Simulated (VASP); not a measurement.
# GaP (P6_3mc) in VASP: notebook

Aim: see how the results for GaP move with the level of theory and the settings. Levels: PBEsol, PBE. Tasks: band structure.

Everything below comes from runs of VASP 6.6.1. Logs are shortened: lines on timing, memory, paths and dates and some standing lists are left out, and cuts for length are marked.

**1. The crystal as given**

Symmetry: P6_3mc, No. 186, hexagonal system. The conventional cell has a = 3.842 Å, b = 3.842 Å, c = 6.333 Å, α = 90.00°, β = 90.00°, γ = 120.00°. Ga (site symmetry 3m) is surrounded by 4 P at 2.36 to 2.37 Å. P (site symmetry 3m) is surrounded by 4 Ga at 2.36 to 2.37 Å.

Measurements of this composition are mostly on another form, of space group No. 216.

**2. Band structure, PBEsol**

Input file POSCAR:

```
GaP
1.0
    3.8417188846      0.0000000000      0.0000000000
   -1.9208594423      3.3270261483      0.0000000000
    0.0000000000      0.0000000000      6.3329327300
Ga P
2 2
Direct
    0.3333333333      0.6666666667      0.0000544900
    0.6666666667      0.3333333333      0.5000544900
    0.3333333333      0.6666666667      0.3739455100
    0.6666666667      0.3333333333      0.8739455100
```

Input file INCAR.step1:

```
SYSTEM = GaP
PREC     = Accurate       ! precision mode
ENCUT    = 520            ! plane-wave cutoff, eV
EDIFF    = 1E-6           ! SCF threshold, eV
ISMEAR   = -1             ! smearing method
SIGMA    = 0.05           ! smearing width, eV
LREAL    = .False.        ! projectors in reciprocal space
LASPH    = .True.         ! aspherical terms in the spheres
NELM     = 80             ! most SCF steps
ALGO     = Normal         ! electronic algorithm
ISIF     = 2              ! what is computed and relaxed
LWAVE    = .False.        ! write WAVECAR
LCHARG   = .True.         ! write CHGCAR
GGA      = PS             ! functional
```

Input file KPOINTS.step1:

```
Automatic mesh
0
Gamma
  8 8 4
  0 0 0
```

Input file INCAR.step2:

```
SYSTEM = GaP
PREC     = Accurate       ! precision mode
ENCUT    = 520            ! plane-wave cutoff, eV
EDIFF    = 1E-6           ! SCF threshold, eV
ISMEAR   = 0              ! smearing method
SIGMA    = 0.05           ! smearing width, eV
LREAL    = .False.        ! projectors in reciprocal space
LASPH    = .True.         ! aspherical terms in the spheres
NELM     = 80             ! most SCF steps
ALGO     = Normal         ! electronic algorithm
ISIF     = 2              ! what is computed and relaxed
LWAVE    = .False.        ! write WAVECAR
LCHARG   = .False.        ! write CHGCAR
GGA      = PS             ! functional
ICHARG   = 11             ! starting density
```

Input file KPOINTS.step2:

```
path GMKGALHA,LM,KH
10
line-mode
reciprocal
 0.0000000000  0.0000000000  0.0000000000  G
 0.5000000000  0.0000000000  0.0000000000  M

 0.5000000000  0.0000000000  0.0000000000  M
 0.3333333333  0.3333333333  0.0000000000  K

 0.3333333333  0.3333333333  0.0000000000  K
 0.0000000000  0.0000000000  0.0000000000  G

 0.0000000000  0.0000000000  0.0000000000  G
 0.0000000000  0.0000000000  0.5000000000  A

 0.0000000000  0.0000000000  0.5000000000  A
 0.5000000000  0.0000000000  0.5000000000  L

 0.5000000000  0.0000000000  0.5000000000  L
 0.3333333333  0.3333333333  0.5000000000  H

 0.3333333333  0.3333333333  0.5000000000  H
 0.0000000000  0.0000000000  0.5000000000  A

 0.5000000000  0.0000000000  0.5000000000  L
 0.5000000000  0.0000000000  0.0000000000  M

 0.3333333333  0.3333333333  0.0000000000  K
 0.3333333333  0.3333333333  0.5000000000  H
```

Potentials or basis: VASP PAW PBE potentials, release 64 (Ga_d, P).

On the command line:

```sh
> cat potpaw_PBE.64/Ga_d/POTCAR potpaw_PBE.64/P/POTCAR > POTCAR
> cp INCAR.step1 INCAR
> cp KPOINTS.step1 KPOINTS
> mpirun -np 1 vasp_std > vasp.out
> cp INCAR.step2 INCAR
> cp KPOINTS.step2 KPOINTS
> mpirun -np 1 vasp_std > vasp.out
```

OUTCAR:

```text
SYSTEM = GaP
   PREC = Accurate
   ENCUT = 520
   EDIFF = 1E-6
   ISMEAR = 0
   LREAL = .False.
   LASPH = .True.
   NELM = 80
   ISIF = 2
   GGA = PS
   ICHARG = 11

 ion  position               nearest neighbor table
   1  0.333  0.667  0.000-   4 2.36   4 2.36   4 2.36   3 2.37
   2  0.667  0.333  0.500-   3 2.36   3 2.36   3 2.36   4 2.37
   3  0.333  0.667  0.374-   2 2.36   2 2.36   2 2.36   1 2.37
   4  0.667  0.333  0.874-   1 2.36   1 2.36   1 2.36   2 2.37

  LATTYP: Found a hexagonal cell.
 ALAT       =     3.8417188846
 C/A-ratio  =     1.6484633364

  Lattice vectors:

 A1 = (   3.8417188846,   0.0000000000,   0.0000000000)
 A2 = (  -1.9208594423,   3.3270261483,   0.0000000000)
 A3 = (   0.0000000000,   0.0000000000,   6.3329327300)

Analysis of symmetry for initial positions (statically):
=====================================================================
 Subroutine PRICEL returns:
 Original cell was already a primitive cell.

 Routine SETGRP: Setting up the symmetry group for a
 hexagonal supercell.

 Subroutine GETGRP returns: Found 12 space group operations
 (whereof  6 operations were pure point group operations)
 out of a pool of 24 trial point group operations.

The static configuration has the point symmetry C_3v.
 The point group associated with its full space group is C_6v.

Analysis of symmetry for dynamics (positions and initial velocities):
=====================================================================
 Subroutine PRICEL returns:
 Original cell was already a primitive cell.

 Routine SETGRP: Setting up the symmetry group for a
 hexagonal supercell.

 Subroutine GETGRP returns: Found 12 space group operations
 (whereof  6 operations were pure point group operations)
 out of a pool of 24 trial point group operations.

The dynamic configuration has the point symmetry C_3v.
 The point group associated with its full space group is C_6v.

 Subroutine INISYM returns: Found 12 space group operations
 (whereof  6 operations are pure point group operations),
 and found     1 'primitive' translations

----------------------------------------------------------------------------------------

                                     Primitive cell

  volume of cell :      80.9444

  direct lattice vectors                    reciprocal lattice vectors
     3.841718885  0.000000000  0.000000000     0.260300150  0.150284361  0.000000000
    -1.920859442  3.327026148  0.000000000     0.000000000  0.300568723  0.000000000
     0.000000000  0.000000000  6.332932730     0.000000000  0.000000000  0.157904725

  length of vectors
     3.841718885  3.841718885  6.332932730     0.300568723  0.300568723  0.157904725

  position of ions in fractional coordinates (direct lattice)
     0.333333333  0.666666667  0.000054490
     0.666666667  0.333333333  0.500054490
     0.333333333  0.666666667  0.373945510
     0.666666667  0.333333333  0.873945510

  ion indices of the primitive-cell ions
   primitive index   ion index
                 1           1
                 2           2
                 3           3
                 4           4

----------------------------------------------------------------------------------------

 KPOINTS: path GMKGALHA,LM,KH

Interpolating k-points between supplied coordinates.

 Line segments in fractional coordinates (reciprocal lattice):
    0.000000  0.000000  0.000000  ...  0.500000  0.000000  0.000000
    0.500000  0.000000  0.000000  ...  0.333333  0.333333  0.000000
    0.333333  0.333333  0.000000  ...  0.000000  0.000000  0.000000
    0.000000  0.000000  0.000000  ...  0.000000  0.000000  0.500000
    0.000000  0.000000  0.500000  ...  0.500000  0.000000  0.500000
    0.500000  0.000000  0.500000  ...  0.333333  0.333333  0.500000
    0.333333  0.333333  0.500000  ...  0.000000  0.000000  0.500000
    0.500000  0.000000  0.500000  ...  0.500000  0.000000  0.000000
    0.333333  0.333333  0.000000  ...  0.333333  0.333333  0.500000

 Generated    10 points on each line segment, for a total of     90 k-points:

 Following reciprocal coordinates:
            Coordinates               Weight
  0.000000  0.000000  0.000000      0.011111
  0.055556  0.000000  0.000000      0.011111
  0.111111  0.000000  0.000000      0.011111
  0.166667  0.000000  0.000000      0.011111
  0.222222  0.000000  0.000000      0.011111
  0.277778  0.000000  0.000000      0.011111
[... 16 lines left out ...]
  0.259259  0.259259  0.000000      0.011111
  0.222222  0.222222  0.000000      0.011111
 [... further k-points ...]
   k-points           NKPTS =     90   k-points in BZ     NKDIM =     90   number of bands    NBANDS=     22
   number of dos      NEDOS =    301   number of ions     NIONS =      4
   total plane-waves  NPLWV =  43200
   dimension x,y,z NGX =    30 NGY =   30 NGZ =   48
   dimension x,y,z NGXF=    60 NGYF=   60 NGZF=   96
   ions per type =               2   2
   NGX,Y,Z   is equivalent  to a cutoff of  12.98, 12.98, 12.60 a.u.
   NGXF,Y,Z  is equivalent  to a cutoff of  25.96, 25.96, 25.20 a.u.
 SYSTEM =  GaP
   PREC   = accura    normal or accurate (medium, high low for compatibility)
   ISTART =      0    job   : 0-new  1-cont  2-samecut
   ICHARG =     11    charge: 1-file 2-atom 10-const
   ISPIN  =      1    spin polarized calculation?
   LNONCOLLINEAR =      F non collinear calculations
   LSORBIT =      F    spin-orbit coupling
   LASPH  =      T    aspherical Exc in radial PAW
   ENCUT  =  520.0 eV  38.22 Ry    6.18 a.u.   7.14  7.14 11.78*2*pi/ulx,y,z
   NELM   =     80;   NELMIN=  2; NELMDL=  0     # of ELM steps
   EDIFF  = 0.1E-05   stopping-criterion for ELM
   LREAL  =      F    real-space projection
   EDIFFG = 0.1E-04   stopping-criterion for IOM
   NSW    =      0    number of steps for IOM
   IBRION =     -1    ionic relax: 0-MD 1-quasi-New 2-CG
   NFREE  =      0    steps in history (QN), initial steepest desc. (CG)
   ISIF   =      2    stress and relaxation
   ISYM   =      2    0-nonsym 1-usesym 2-fastsym
   POTIM  = 0.5000    time-step for ionic-motion
   TEBEG  =    0.0;   TEEND  =   0.0 temperature during run
   PSTRESS=    0.0 pullay stress
   NELECT =      36.0000    total number of electrons
   NUPDOWN=      -1.0000    fix difference up-down
   EMIN   =  10.00;   EMAX   =-10.00  energy-range for DOS
   EFERMI =   0.00;   METHOD = LEGACY
   ISMEAR =     0;   SIGMA  =   0.05  broadening in eV -4-tet -1-fermi 0-gaus
   EFERMI_NEDOS =   21; number of points for ismear=-14 and -15
   IALGO  =     38    algorithm
   IMIX   =      4    mixing-type and parameters
     AMIX     =   0.40;   BMIX     =  1.00
     AMIX_MAG =   1.60;   BMIX_MAG =  1.00
  volume/ion in A,a.u.               =      20.24       136.56
  Fermi-wavevector in a.u.,A,eV,Ry     =   1.249626  2.361451 21.246389  1.561566
  Thomas-Fermi vector in A             =   2.383658
   LORBIT       =      0    0 simple, 1 ext, 2 COOP (PROOUT), +10 PAW based schemes
   GGA     = PS    functional components
   LHFCALC =     F    Hartree Fock is set to
   AEXX    =    0.0000 exact exchange contribution
   IVDW    =     0    specifies the selected vdW correction
   LEPSILON=     F    determine dielectric tensor
   LRPA    =     F    only Hartree local field effects (RPA)
 non-spin polarized calculation
 Gauss-broadening in eV      SIGMA  =   0.05
  energy-cutoff  :      520.00
  volume of cell :       80.94
 maximum number of plane-waves:      2208
 NGX is ok and might be reduce to    30

 number of electron      35.9999989 magnetization

 Free energy of the ion-electron system (eV)
  ---------------------------------------------------
  ext. energy  EPLUGINS =         0.00000000
  ---------------------------------------------------
  free energy    TOTEN  =       -18.37691392 eV

  energy without entropy =      -18.37691392  energy(sigma->0) =      -18.37691392

 E-fermi :   4.9165     XC(G=0): -10.0165

 val. band max:        4.6709492722   @ k =   0.0000   0.0000   0.0000
 cond. band min:       5.9471299757   @ k =   0.0000   0.0000   0.0000
 fundamental gap:      1.2761807034
 Fermi energy:         4.9165319592

 k-point     1 :       0.0000    0.0000    0.0000
  band No.  band energies     occupation
      1     -10.0578      2.00000
      2      -9.9748      2.00000
      3      -9.9699      2.00000
      4      -9.9699      2.00000
      5      -9.9554      2.00000
      6      -9.9554      2.00000
[... 14 lines left out ...]
     21       8.2546      0.00000
     22       8.2559      0.00000

 k-point     2 :       0.0556    0.0000    0.0000
  band No.  band energies     occupation
      1     -10.0586      2.00000
      2      -9.9747      2.00000
      3      -9.9722      2.00000
      4      -9.9689      2.00000
      5      -9.9542      2.00000
      6      -9.9541      2.00000
[... 14 lines left out ...]
     21       8.1926      0.00000
     22       8.3386      0.00000

 k-point     3 :       0.1111    0.0000    0.0000
  band No.  band energies     occupation
      1     -10.0612      2.00000
      2      -9.9824      2.00000
      3      -9.9705      2.00000
      4      -9.9660      2.00000
      5      -9.9509      2.00000
      6      -9.9505      2.00000
[... 14 lines left out ...]
     21       8.1800      0.00000
     22       8.5654      0.00000
[... 476 lines left out ...]
 k-point    23 :       0.2593    0.2593    0.0000
  band No.  band energies     occupation
      1     -10.0795      2.00000
      2     -10.0585      2.00000
      3      -9.9548      2.00000
      4      -9.9373      2.00000
      5      -9.9227      2.00000
      6      -9.9214      2.00000
[... 14 lines left out ...]
     21       9.2404      0.00000
     22      10.0322      0.00000

 k-point    24 :       0.2222    0.2222    0.0000
  band No.  band energies     occupation
      1     -10.0800      2.00000
      2     -10.0485      2.00000
      3      -9.9541      2.00000
      4      -9.9442      2.00000
      5      -9.9244      2.00000
      6      -9.9240      2.00000
[... 14 lines left out ...]
     21       8.8587      0.00000
     22       9.4046      0.00000

 [... further k-points ...]

------------------------ aborting loop because EDIFF is reached ----------------------------------------

  FORCE on cell =-STRESS in cart. coord.  units (eV):
  Direction    XX          YY          ZZ          XY          YZ          ZX
  --------------------------------------------------------------------------------------
  -------------------------------------------------------------------------------------
  Total        1.8945277      1.8945277     -0.2191474      0.0000000      0.0000000      0.0000000
  in kB       37.4994480     37.4994480     -4.3377075      0.0000000      0.0000000      0.0000000
  external PRESSURE =      23.5537295 kB  Pullay stress =       0.0000000 kB

 VOLUME and BASIS-vectors are now :
 -----------------------------------------------------------------------------
  energy-cutoff  :      520.00
  volume of cell :       80.94
      direct lattice vectors                 reciprocal lattice vectors
     3.841718885  0.000000000  0.000000000     0.260300150  0.150284361  0.000000000
    -1.920859442  3.327026148  0.000000000     0.000000000  0.300568723  0.000000000
     0.000000000  0.000000000  6.332932730     0.000000000  0.000000000  0.157904725

 POSITION                                       TOTAL-FORCE (eV/Angst)
 -----------------------------------------------------------------------------------
     -0.00000      2.21802      0.00035        -0.000000      0.000000      0.204567
      1.92086      1.10901      3.16681         0.000000     -0.000000      0.204567
     -0.00000      2.21802      2.36817        -0.000000      0.000000     -0.204567
      1.92086      1.10901      5.53464        -0.000000      0.000000     -0.204567
 -----------------------------------------------------------------------------------
    total drift:                               -0.000000     -0.000000     -0.082581

  FREE ENERGIE OF THE ION-ELECTRON SYSTEM (eV)
  ---------------------------------------------------
  free  energy   TOTEN  =       -18.3769139158 eV

  energy  without entropy=      -18.3769139158  energy(sigma->0) =      -18.37691392
```

It took 3.4 min on 1 thread of Intel Xeon Platinum 8375C at 2.90GHz (Ice Lake), shared host; peak memory 0.28 GiB.

What came out:

```yaml
Band_gap_on_the_k_mesh: 1.28 eV, direct
Band_gap_along_the_path: 1.28 eV, direct
```

Levels at the corners of the path, in eV from the valence-band top:
```csv
point,band 15,band 16,band 17,band 18,band 19,band 20,band 21,band 22
Γ,-1.26,-0.19,0.00,0.00,1.28,1.77,3.58,3.59
M,-4.26,-2.78,-2.52,-1.22,1.41,2.80,3.71,4.56
M,-4.26,-2.78,-2.52,-1.22,1.41,2.80,3.71,4.56
K,-4.76,-3.17,-3.17,-2.92,2.08,4.96,4.96,6.73
K,-4.76,-3.17,-3.17,-2.92,2.08,4.96,4.96,6.72
Γ,-1.26,-0.19,0.00,0.00,1.28,1.77,3.58,3.59
Γ,-1.26,-0.19,0.00,0.00,1.28,1.77,3.58,3.58
A,-0.71,-0.71,-0.71,-0.71,2.06,2.06,4.36,4.36
A,-0.71,-0.71,-0.71,-0.71,2.06,2.06,4.36,4.36
L,-2.21,-2.21,-2.13,-2.13,1.58,1.58,2.93,2.93
L,-2.21,-2.21,-2.13,-2.13,1.58,1.58,2.93,2.93
H,-4.03,-4.03,-1.76,-1.76,2.39,2.39,4.70,4.70
H,-4.03,-4.03,-1.76,-1.76,2.39,2.39,4.70,4.70
A,-0.71,-0.71,-0.71,-0.71,2.06,2.06,4.36,4.36
L,-2.21,-2.21,-2.13,-2.13,1.58,1.58,2.93,2.93
M,-4.26,-2.78,-2.52,-1.22,1.41,2.80,3.71,4.56
K,-4.76,-3.17,-3.17,-2.92,2.08,4.96,4.96,6.73
H,-4.03,-4.03,-1.76,-1.76,2.39,2.39,4.70,4.70
```

Caveat: the log is that of the step along the path at fixed density, whose energy, stress, charges and moments have no meaning; the PAW data sets were made with another functional, which shifts forces and pressure a little.

(Continued in part 2 of 3.)
